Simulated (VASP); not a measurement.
Crystal: Sb7Mo3.

```
CELL_PARAMETERS angstrom
-4.81041 4.81041 4.81041
4.81041 -4.81041 4.81041
4.81041 4.81041 -4.81041
ATOMIC_POSITIONS crystal
Sb 0.75000 0.25000 0.50000
Sb 0.50000 0.25000 0.75000
Sb 0.50000 0.75000 0.25000
Sb 0.25000 0.50000 0.75000
Sb 0.75000 0.50000 0.25000
Sb 0.25000 0.75000 0.50000
Sb 0.32103 0.32103 0.32103
Sb 0.00000 0.00000 0.32103
Sb 0.32103 0.00000 0.00000
Sb 0.00000 0.32103 0.00000
Sb 0.67897 0.00000 0.00000
Sb 0.00000 0.67897 0.00000
Sb 0.00000 0.00000 0.67897
Sb 0.67897 0.67897 0.67897
Mo 0.34151 0.34151 0.00000
Mo 0.00000 0.34151 0.34151
Mo 0.00000 0.65849 0.65849
Mo 0.65849 0.00000 0.65849
Mo 0.34151 0.00000 0.34151
Mo 0.65849 0.65849 0.00000
```

The cell is a database's computed one.

- Program: VASP 6.6.1
- Task: relaxation of cell and atoms
- Functional: PBEsol
- Potentials or basis: VASP PAW PBE potentials, release 64 (Sb, Mo_sv)
- Cutoff: 600 eV
- k mesh: 6 × 6 × 6
- Occupations: methfessel-paxton, width 0.1 eV
- Spin: no spin polarisation

At the start: pressure -2.8 GPa; volume 22.26 Å³/atom.

**Question.** How do energy, volume and symmetry change on relaxing?

**Answer.** Over 7 steps the energy falls by 5.0 meV/atom and the volume is 21.72 Å³/atom (-2.4 %); space group Im-3m (No. 229, to 0.05 Å).

The path:
| step | energy change (eV) | largest force (eV/Å) | pressure (GPa) | volume (Å³) |
| --- | --- | --- | --- | --- |
| 1 | 0.0000 | 0.0744 | -2.84 | 445.25 |
| 2 | 0.0930 | 0.2193 | 4.45 | 420.29 |
| 3 | -0.0981 | 0.0858 | -0.01 | 434.58 |
| 4 | -0.0981 | 0.0876 | 0.04 | 434.37 |
| 5 | -0.1005 | 0.0366 | 0.05 | 434.22 |
| 6 | -0.1007 | 0.0210 | 0.04 | 434.16 |
| 7 | -0.1008 | 0.0019 | -0.06 | 434.50 |

Final structure:
```cif
data_structure
_symmetry_space_group_name_H-M 'P 1'
_symmetry_Int_Tables_number 1
_cell_length_a 8.2643
_cell_length_b 8.2643
_cell_length_c 8.2643
_cell_angle_alpha 109.471
_cell_angle_beta 109.471
_cell_angle_gamma 109.471
_cell_volume 434.50
loop_
_atom_site_label
_atom_site_type_symbol
_atom_site_fract_x
_atom_site_fract_y
_atom_site_fract_z
_atom_site_occupancy
Sb1 Sb 0.75000 0.25000 0.50000 1
Sb2 Sb 0.50000 0.25000 0.75000 1
Sb3 Sb 0.50000 0.75000 0.25000 1
Sb4 Sb 0.25000 0.50000 0.75000 1
Sb5 Sb 0.75000 0.50000 0.25000 1
Sb6 Sb 0.25000 0.75000 0.50000 1
Sb7 Sb 0.32177 0.32177 0.32177 1
Sb8 Sb 0.00000 0.00000 0.32177 1
Sb9 Sb 0.32177 0.00000 0.00000 1
Sb10 Sb 0.00000 0.32177 0.00000 1
Sb11 Sb 0.67823 0.00000 0.00000 1
Sb12 Sb 0.00000 0.67823 0.00000 1
Sb13 Sb 0.00000 0.00000 0.67823 1
Sb14 Sb 0.67823 0.67823 0.67823 1
Mo1 Mo 0.34201 0.34201 0.00000 1
Mo2 Mo 0.00000 0.34201 0.34201 1
Mo3 Mo 0.00000 0.65799 0.65799 1
Mo4 Mo 0.65799 0.00000 0.65799 1
Mo5 Mo 0.34201 0.00000 0.34201 1
Mo6 Mo 0.65799 0.65799 0.00000 1
```

Caveat: the PAW data sets were made with another functional, which shifts forces and pressure a little.

The PBEsol cell relaxation behind this (20 atoms in its input) took 29 min on 8 MPI ranks of Intel Xeon Platinum 8259CL (Skylake/Cascade Lake). The command was `mpirun -np 8 vasp_std > vasp.out`. The host was shared with other jobs.
